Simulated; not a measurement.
## The Pr–Mg system

Level of theory: DFT PBE, scalar-relativistic, plane waves, PAW, and for the lanthanide a 4f-in-core norm-conserving potential. All cells share a 660 eV cutoff and Γ-centred k meshes spaced at most about 0.3 Å⁻¹ (about 0.25 or finer for metals, 2π included). No spin polarisation.

Formation energies are uncorrected and refer to the elements' standard structures at the same level.

Temperature and zero-point effects are left out. The k mesh leaves some 4 meV/atom of noise in the energy of each metallic cell.

Database cells and invented structures were relaxed alike (other known phases may be missing); the table has the lowest at each composition. The lowest database cell of Mg (-0.002) lies slightly below the reference, and the hull starts from that value.

```
 phase  lowest structure                reached from  V (Å³/atom)  ΔE_f (eV/atom)  above hull (eV/atom)  gap on mesh (eV)
  PrMg   Pm-3m (No. 221)  a cell as deposited in COD         29.8          -0.121                 0.000              0.00
 PrMg2   Fd-3m (No. 227)  a cell as deposited in COD         27.5          -0.112                 0.017              0.00
 PrMg3   Fm-3m (No. 225)  a cell as deposited in COD         25.7          -0.133                 0.000              0.00
PrMg12  I4/mmm (No. 139)  a cell as deposited in COD         24.2          -0.052                 0.000              0.00
```

On the hull of the phases computed: PrMg, PrMg3, PrMg12. The deepest is PrMg3 at -0.133 eV/atom. Within 10 meV/atom of the hull, too near to call: PrMg12.

PrMg2 in this cell would release 17 meV/atom by parting into 66.7 % PrMg3 + 33.3 % PrMg (shares of atoms). It is a compound on record, and a margin this small is within the functional's error. Some structure types and database cells were kept out of the candidates from the start, so a known form may be missing.

The lanthanide is trivalent by construction, without f bands, f moments or other valences. The reference runs of the other elements, and any phases without the lanthanide, used 420 eV, which shifts energies against them by under 10 meV/atom. The lanthanide's reference is the lowest of its hcp, dhcp and fcc cells.
